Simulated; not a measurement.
# CaSi2 (P-3m1): exact exchange against the cheap answer (a further series)

The task here is to estimate one member of a computed series from the others.

Program: an electronic-structure code. Level of theory: DFT at several levels, plane waves, PAW. These are calculated values, not measurements.

1 further run of the same task is left out (set aside as unsound or not needed). Runs told in other sessions of the task aren't counted.

**Starting point**

It takes space group P-3m1 (No. 164, trigonal). The conventional cell has a = 3.927 Å, b = 3.927 Å, c = 4.997 Å, α = 90.00°, β = 90.00°, γ = 120.00°. Around Ca (site symmetry -3m) lie 6 Si at 3.07 Å. Si (site symmetry 3m) is surrounded by 3 Si at 2.42 Å and 3 Ca at 3.07 Å.

As a file:

```
Ca Si
1.0
     3.92740    0.00000    0.00000
    -1.96370    3.40123    0.00000
     0.00000    0.00000    4.99706
Ca Si
1 2
Direct
  0.00000 0.00000 0.00000
  0.33333 0.66667 0.41438
  0.66667 0.33333 0.58562
```

An earlier run on this cell at PBE gave -1.83 GPa at 22.250 Å³/atom (8×8×6 mesh), metallic.

The cell stays fixed from here on.

Levels to run, all on a 6×6×4 mesh: HSE06; PBE0 form (fraction 0.1); HSE06 form (fraction 0.15, screening 0.5 Å⁻¹). Hardware: 4 threads of Arm Neoverse V2, shared host.

An earlier series ran PBE on this mesh: volume 22.250 Å³/atom, pressure -1.81 GPa, metallic.

Set-up of the first run:

The input, input.yaml:

```yaml
crystal:
  lattice:
    - [3.9274027536, 0.0, 0.0]
    - [-1.9637013768, 3.4012305555, 0.0]
    - [0.0, 0.0, 4.9970571012]
  atoms:
    - { symbol: Ca, position: [0.0, 0.0, 0.0] }
    - { symbol: Si, position: [0.3333333333, 0.6666666667, 0.4143805668] }
    - { symbol: Si, position: [0.6666666667, 0.3333333333, 0.5856194332] }
basis:
  ecutwfc: 420
  ecutrho_ratio: 4
kpoints:
  mp_grid: { grid: [6, 6, 4] }
hamiltonian:
  xc: hse06
scf:
  occupations: { method: gaussian, width: 0.05 }
  n_extra_bands: 10
output:
  forces: true
  stress: true
  eigenvalues: true
  populations: true
  dos: { projected: true, de: 0.02 }
```

Started as:

```console
$ dft run input.yaml --threads 4 --pin off --max-ram 8192MiB --backend cpu --events-out ev --progress --plain --runs-dir out
```

Among the steps run: HSE06; PBE0 form (fraction 0.1); HSE06 form (fraction 0.15, screening 0.5 Å⁻¹).

One table of the session follows, with a row left open; its other results are not shown here.

It belongs to the step «The sweep». 

| level | pressure (GPa) |
| --- | --- |
| PBE (earlier series) | -1.8 |
| HSE06 | -2.4 |
| PBE0 form (fraction 0.1) | -2.2 |
| HSE06 form (fraction 0.15, screening 0.5 Å⁻¹) | ? |

**Question.** Estimate the row for HSE06 form (fraction 0.15, screening 0.5 Å⁻¹).

The run gave: pressure (GPa): -2.0. In the column «pressure (GPa)» it lies between PBE0 form (fraction 0.1) (-2.2) and PBE (earlier series) (-1.8).

Every hybrid shown leaves the cell metallic on this mesh. «metal» means no gap on the mesh; bands that overlap can still move apart without opening one. Gaps are over this coarse mesh alone, and total energies of different levels can't be compared. The program warned that the SCF threshold is loose for the stress of this hybrid run. For a metal under a hybrid functional this mesh is coarse.

Caveats from the session: Warnings in the runs' records: filled band counts differ across k points, stress scf threshold loose, stress exchange threshold loose.

Run times: 5 timed runs behind this (inputs of 3 atoms) took 1 to 13 s of wall time each (median 12 s), on 4 threads of Arm Neoverse V2. Of these: PBE single point, 1 s; PBE fixed-volume relaxation, 2.8 s; HSE06 single point, 13 s. This isn't a like-for-like benchmark. The machines were shared with other jobs. The program was a development build.
